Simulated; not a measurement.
# SrGaSiH: response to strain

Aim: deform SrGaSiH (equal xx and yy strain of -2 %) and compute stress, forces and field gradients with LAPW, PAW and all-electron datasets made for the crystal.

Computed with an electronic-structure code (DFT PBEsol, scalar-relativistic, unless a step's input says otherwise).

## (1) The structure to begin with

It takes space group P3m1 (No. 156, trigonal). Conventional cell: a = 4.188 Å, b = 4.188 Å, c = 5.003 Å, α = 90.00°, β = 90.00°, γ = 120.00°. Around Sr (site symmetry 3m) lie 3 H at 2.47 Å. Ga (site symmetry 3m) has 1 H at 1.77 Å and 3 Si at 2.47 Å in its first shell of neighbours. Si (site symmetry 3m) has 3 Ga at 2.47 Å in its first shell of neighbours. H (site symmetry 3m) is surrounded by 1 Ga at 1.77 Å and 3 Sr at 2.47 Å.

As a file:

```xyz
4
Lattice="4.1881 0.0000 0.0000 -2.0940 3.6270 0.0000 0.0000 0.0000 5.0025" Properties=species:S:1:pos:R:3 pbc="T T T"
Sr    0.0000    0.0000    0.0000
Ga    2.0940    1.2090    2.7484
Si    0.0000    2.4180    2.2231
H     2.0940    1.2090    4.5178
```

Atoms are numbered in the order of the input: Sr1, Ga2, Si3, H4.

## (2) After the deformation

Space group P3m1 before, P3m1 after.

## (3) Full-potential LAPW

input.yaml

```yaml
crystal:
  lattice:
    - [4.1043375784, 0.0, 0.0]
    - [-2.0521687892, 3.5544606086, 0.0]
    - [0.0, 0.0, 5.0025]
  atoms:
    - { symbol: Sr, position: [0.0, 0.0, 0.0] }
    - { symbol: Ga, position: [0.6666666667, 0.3333333333, 0.5494] }
    - { symbol: Si, position: [0.3333333333, 0.6666666667, 0.4444] }
    - { symbol: H, position: [0.6666666667, 0.3333333333, 0.9031] }
kpoints:
  mp_grid: { grid: [7, 7, 5] }
  band_path:
    path:
      - [0.0, 0.0, 0.0]
      - [0.5, 0.0, 0.0]
      - [0.3333333333, 0.3333333333, 0.0]
      - [0.0, 0.0, 0.0]
      - [0.0, 0.0, 0.5]
      - [0.5, 0.0, 0.5]
      - [0.3333333333, 0.3333333333, 0.5]
      - [0.0, 0.0, 0.5]
      - [0.5, 0.0, 0.5]
    npoints: 5
scf:
  occupations: { method: fermi_dirac, width: 0.02 }
hamiltonian:
  xc: pbesol
  pseudopotentials: { kind: all_electron, lapw: { basis_error: 0.0005 } }
output:
  forces: true
  stress: true
  eigenvalues: true
```

Launch:

```bash
> dft run input.yaml --threads 1 --pin off --max-ram 4096MiB --backend cpu --events-out ev --progress --plain --runs-dir out
```

Output, shortened:

```text
[...]
Pseudopotentials: kind: all_electron
Pseudopotential: Sr, LAPW, valence charge 28, Koelling and Harmon's equation, gaussian nucleus
Pseudopotential: Ga, LAPW, valence charge 21, Koelling and Harmon's equation, gaussian nucleus
Pseudopotential: Si, LAPW, valence charge 12, Koelling and Harmon's equation, gaussian nucleus
Pseudopotential: H, LAPW, valence charge 1, Koelling and Harmon's equation, gaussian nucleus
Functional definition: PBEsol
[...]
Crystal: 4 atoms, lattice volume = 72.980 Å³
Basis set: ecut = 382.88167579440847 eV, 1263 PW (Γ), exchange–correlation at level 2
Bands: 38, of which v1, the nominal top of the filled ones, is band 31 counted from 1 (30 counted from 0)
Symmetry: 6 space group operations
Space group: P3m1 (ITA 156), of the structure as read, at distance tolerance 4.2e-5 Å
k-points: 32 of 245 (time reversal used)
[...]
SCF iter   1: F=—  HF=-147223.106175 eV  |F-HF|=—  |Δ(HF+E_count)|=         —  Δρ=3.71e-2  dr2=1.20e0  ethr=1.94e-3  ⟨swp⟩=2.0  Hψ=7910  notcnv=0
[...]
the basis was enlarged: its passes take 249.2 KiB over the memory plan, 1 of 1 planned eigensolver slots
[...]
SCF iter   9: F=-147222.595727 eV  HF=-147222.595727 eV  |F-HF|=3.84e-9  |Δ(HF+E_count)|=   2.07e-8  Δρ=3.83e-6  dr2=1.40e-8  ethr=2.53e-10  ⟨swp⟩=3.0  Hψ=3401  notcnv=0
[...]
NSCF: frozen V_eff on 41 k-points
SCF converged after 9 iterations
Free energy (F): -147222.595727 eV
[...]
E sigma→0 (E₀):  -147222.595727 eV
Fermi energy:    9.919236 eV
[...]
--- Forces (eV/Å), atoms counted from 1 ---
  atom   1  Sr     0.00000000     0.00000000    -0.03847401
  atom   2  Ga     0.00000000     0.00000000     0.01954408
  atom   3  Si     0.00000000    -0.00000000     0.03328216
  atom   4  H     -0.00000000    -0.00000000    -0.01435654
[...]
--- Stress (GPa, compression-positive) ---
        1.326942      -0.000000       0.000000
        0.000000       1.326942      -0.000000
        0.000000       0.000000      -1.747746
  P = ⅓ Tr σ = 0.3020 GPa (3.020 kbar)
--- Band table (eV; the first three rows and the last of 32) ---
[...]
```

Run time: 80 s. Hardware: 1 thread of Arm Neoverse V1, shared host; peak memory 0.47 GiB.

In short: pressure 0.30 GPa; gap 0.44 eV, indirect from A to M; largest force 0.038 eV/Å.

## (4) Frozen-core PAW

input.yaml

```yaml
crystal:
  lattice:
    - [4.1043375784, 0.0, 0.0]
    - [-2.0521687892, 3.5544606086, 0.0]
    - [0.0, 0.0, 5.0025]
  atoms:
    - { symbol: Sr, position: [0.0, 0.0, 0.0] }
    - { symbol: Ga, position: [0.6666666667, 0.3333333333, 0.5494] }
    - { symbol: Si, position: [0.3333333333, 0.6666666667, 0.4444] }
    - { symbol: H, position: [0.6666666667, 0.3333333333, 0.9031] }
kpoints:
  mp_grid: { grid: [7, 7, 5] }
scf:
  occupations: { method: fermi_dirac, width: 0.02 }
hamiltonian:
  xc: pbesol
  pseudopotentials: { kind: paw }
output:
  forces: true
  stress: true
  eigenvalues: true
  efg: { contact_densities: true }
  write_density: true
  write_potential: true
  elf: true
  volumetric_format: npy
```

Launch:

```bash
> dft run input.yaml --threads 1 --pin off --max-ram 4096MiB --backend cpu --events-out ev --progress --plain --runs-dir out
```

Output, shortened:

```text
Sr: output.efg is read without spin–orbit coupling, which moves field gradients at and beside such atoms by some per cent and up to a factor of two; PAW files take it under magnetization.noncollinear and magnetization.spin_orbit
[...]
Pseudopotentials: kind: paw
Pseudopotential: Sr, paw, valence charge 10, recommended cutoff 420 eV (normal)
Pseudopotential: Ga, paw, valence charge 13, recommended cutoff 420 eV (normal)
Pseudopotential: Si, paw, valence charge 4, recommended cutoff 420 eV (normal)
Pseudopotential: H, paw, valence charge 1, recommended cutoff 420 eV (normal)
[... 1 set-up line as earlier in the session ...]
[...]
Crystal: 4 atoms, lattice volume = 72.980 Å³
Basis set: ecut = 420 eV, 1397 PW (Γ), exchange–correlation on 60×60×72 points (8 copies of the dense FFT grid, shifted against one another)
[...]
  P = ⅓ Tr σ = 0.3138 GPa (3.138 kbar)
--- PAW observables at the nuclei: V_zz in 10²¹ V/m², potentials from the cell's mean, atoms counted from 1 ---
  atom   1  Sr V_zz =    +3.633019   η = 0.0000   by run symmetry: allowed
            electrostatic potential = -5508.937368 V   contact ρ = 400382.628964 e/Å³
  atom   2  Ga V_zz =    +7.237455   η = 0.0000   by run symmetry: allowed
            electrostatic potential = -4131.124629 V   contact ρ = 187049.356748 e/Å³
  atom   3  Si V_zz =    -2.098950   η = 0.0000   by run symmetry: allowed
            electrostatic potential = -1360.982119 V   contact ρ = 12762.161969 e/Å³
  atom   4  H  V_zz =    +0.257527   η = 0.0000   by run symmetry: allowed
            electrostatic potential = -43.334139 V   contact ρ = 2.734720 e/Å³
--- Band table (eV; the first three rows and the last of 32) ---
  k-point 0: bands = ["-26.8431", "-9.0136", "-8.7964", "-8.7964", "-6.6577", "-6.5916", "-6.5916", "-6.5462", "-6.5462", "-2.0995", "3.6347", "6.2972", "7.6296", "7.6296", "9.3705", "11.4951", "11.4951", "12.4879"]
[...]
```

It took 8.5 s on 1 thread of Arm Neoverse V1, shared host; peak memory 0.42 GiB.

In short: pressure 0.31 GPa; gap on the k mesh 0.71 eV (an odd mesh misses the zone boundary); largest force 0.040 eV/Å; Vzz Sr1 3.63 (η = 0.00), Ga2 7.24 (η = 0.00), Si3 -2.10 (η = 0.00), H4 0.26 (η = 0.00) (10²¹ V/m²).

Density in a lattice plane of the grid's cell (edges 4.10 and 5.00 Å, at 0.333 of the third edge), which holds Ga and H.

Ten even steps from '0' (0.06 e/Å³) to '9' (42.16 e/Å³):
```
00000000000000000000
00000000000000000000
00000000000000000000
00000000000000000000
00000000000000000000
00000000000000000000
00000000000001000000
00000000000035420000
00000000000159830000
00000000000035420000
00000000000001100000
00000000000000000000
00000000000000000000
00000000000000000000
00000000000000000000
00000000000000000000
00000000000000000000
00000000000000000000
00000000000000000000
00000000000000000000
```
Columns run along the first of these edges and rows up along the second, over one cell in 20 and 20 even steps from the bottom left corner. Atoms in the plane (fractional): Ga at (0.67, 0.55), H at (0.67, 0.90).

ELF in the same plane.

Values, 12 rows by 10 columns:
```
0.06 0.16 0.20 0.08 0.15 0.84 1.00 1.00 0.97 0.30
0.06 0.06 0.06 0.06 0.19 0.74 0.95 0.97 0.87 0.34
0.19 0.14 0.13 0.16 0.26 0.37 0.42 0.43 0.39 0.30
0.43 0.42 0.41 0.44 0.36 0.25 0.16 0.14 0.23 0.31
0.59 0.57 0.55 0.60 0.41 0.22 0.04 0.09 0.14 0.32
0.66 0.60 0.57 0.65 0.47 0.24 0.04 0.02 0.16 0.36
0.64 0.59 0.57 0.63 0.54 0.31 0.22 0.20 0.27 0.45
0.55 0.56 0.56 0.56 0.49 0.35 0.26 0.25 0.30 0.45
0.32 0.34 0.34 0.33 0.28 0.22 0.18 0.17 0.20 0.26
0.09 0.10 0.11 0.09 0.09 0.10 0.12 0.12 0.10 0.09
0.06 0.15 0.18 0.09 0.06 0.20 0.55 0.62 0.31 0.07
0.08 0.28 0.33 0.13 0.09 0.63 0.98 0.99 0.85 0.15
```
Columns run along the first of these edges and rows up along the second, over one cell in 10 and 12 even steps from the bottom left corner. Atoms in the plane (fractional): Ga at (0.67, 0.55), H at (0.67, 0.90).

Both are smooth fields of the valence electrons: close to the nuclei they are not physical.

Maxima of ELF outside the ion cores: 1.00 at H; 0.92 beside Si, off the lines to its neighbours, 1.1 Å from Si; 0.86 on the Si–Ga line, 1.0 Å from Si.

## (5) All-electron PAW on datasets made for the crystal

input.yaml: that of step 4 with these lines changed.

```diff
@@ -16,3 +16,3 @@
   xc: pbesol
-  pseudopotentials: { kind: paw }
+  pseudopotentials: { kind: all_electron, datasets: crystal }
 output:
@@ -22,5 +22 @@
   efg: { contact_densities: true }
-  write_density: true
-  write_potential: true
-  elf: true
-  volumetric_format: npy
```

Launch:

```bash
> dft run input.yaml --threads 1 --pin off --max-ram 4096MiB --backend cpu --events-out ev --progress --plain --runs-dir out
```

Output, shortened:

```text
[...]
Sr: output.efg is read without spin–orbit coupling, which moves field gradients at and beside such atoms by some per cent and up to a factor of two; PAW files take it under magnetization.noncollinear and magnetization.spin_orbit
[...]
[... 1 set-up line as earlier in the session ...]
Pseudopotential: Sr, paw, valence charge 10, recommended cutoff 340 eV (normal), Koelling and Harmon's equation, gaussian nucleus
Pseudopotential: Ga, paw, valence charge 13, recommended cutoff 340 eV (normal), Koelling and Harmon's equation, gaussian nucleus
Pseudopotential: Si, paw, valence charge 4, recommended cutoff 340 eV (normal), Koelling and Harmon's equation, gaussian nucleus
Pseudopotential: H, paw, valence charge 1, recommended cutoff 340 eV (normal), Koelling and Harmon's equation, gaussian nucleus
[... 1 set-up line as earlier in the session ...]
[...]
Crystal: 4 atoms, lattice volume = 72.980 Å³
[...]
        0.000000      -0.000000      -1.748476
  P = ⅓ Tr σ = 0.3019 GPa (3.019 kbar)
--- PAW observables at the nuclei: V_zz in 10²¹ V/m², potentials from the cell's mean, atoms counted from 1 ---
  atom   1  Sr V_zz =    +3.598161   η = 0.0000   by run symmetry: allowed
            electrostatic potential = -5507.051468 V   contact ρ = 400448.983819 e/Å³
  atom   2  Ga V_zz =    +7.252121   η = 0.0000   by run symmetry: allowed
            electrostatic potential = -4129.503110 V   contact ρ = 187117.378008 e/Å³
  atom   3  Si V_zz =    -2.150308   η = 0.0000   by run symmetry: allowed
            electrostatic potential = -1359.428957 V   contact ρ = 12771.058257 e/Å³
  atom   4  H  V_zz =    +0.248504   η = 0.0000   by run symmetry: allowed
            electrostatic potential = -43.351558 V   contact ρ = 2.739231 e/Å³
--- Band table (eV; the first three rows and the last of 32) ---
  k-point 0: bands = ["-25.2974", "-7.4681", "-7.2510", "-7.2510", "-5.0982", "-5.0349", "-5.0349", "-4.9883", "-4.9883", "-0.5538", "5.1796", "7.8417", "9.1748", "9.1748", "10.9187", "13.0420"]
[...]
```

Wall time 17 s (1 thread of Arm Neoverse V1, shared host); peak memory 0.66 GiB.

In short: pressure 0.30 GPa; gap on the k mesh 0.71 eV (an odd mesh misses the zone boundary); largest force 0.038 eV/Å; Vzz Sr1 3.60 (η = 0.00), Ga2 7.25 (η = 0.00), Si3 -2.15 (η = 0.00), H4 0.25 (η = 0.00) (10²¹ V/m²).

## (6) Stress and forces compared

Stress (GPa, compression positive):

```
          method    xx    yy     zz    yz    xz    xy
            LAPW  1.33  1.33  -1.75  0.00  0.00  0.00
             PAW  1.34  1.34  -1.74  0.00  0.00  0.00
crystal datasets  1.33  1.33  -1.75  0.00  0.00  0.00
```

Forces (eV/Å):

| atom | LAPW x | LAPW y | LAPW z | PAW x | PAW y | PAW z | crystal datasets x | crystal datasets y | crystal datasets z |
| --- | --- | --- | --- | --- | --- | --- | --- | --- | --- |
| Sr1 | 0.000 | 0.000 | -0.038 | 0.000 | 0.000 | -0.040 | 0.000 | 0.000 | -0.038 |
| Ga2 | 0.000 | 0.000 | 0.020 | 0.000 | 0.000 | 0.019 | 0.000 | 0.000 | 0.020 |
| Si3 | 0.000 | 0.000 | 0.033 | 0.000 | 0.000 | 0.034 | 0.000 | 0.000 | 0.033 |
| H4 | 0.000 | 0.000 | -0.014 | 0.000 | 0.000 | -0.014 | 0.000 | 0.000 | -0.014 |

```
          method  pressure (GPa)  gap on the k mesh (eV)  largest force (eV/Å)  Vzz Sr1 (10²¹ V/m²)  Vzz Ga2 (10²¹ V/m²)  Vzz Si3 (10²¹ V/m²)  SCF cycles, by the record's count
            LAPW            0.30                    0.71                 0.038                    –                    –                    –                                  9
             PAW            0.31                    0.71                 0.040                 3.63                 7.24                -2.10                                  7
crystal datasets            0.30                    0.71                 0.038                 3.60                 7.25                -2.15                                  8
```

## (7) Outcome

| quantity | value |
| --- | --- |
| pressure | LAPW 0.30, PAW 0.31, crystal datasets 0.30 GPa |
| largest shear or deviatoric stress (LAPW) | 2.05 GPa |

The largest part of the stress beyond the pressure is 2.05 GPa in size, in the zz component; the atoms are carried along and not relaxed. No run of the undeformed cell stands beside it, so pressure and stress hold what the given cell had before the change, as far as its symmetry allows. PAW: stress within 0.02 GPa of LAPW, forces within 2 meV/Å. Crystal datasets: stress within 0.01 GPa of LAPW, forces within 1 meV/Å.
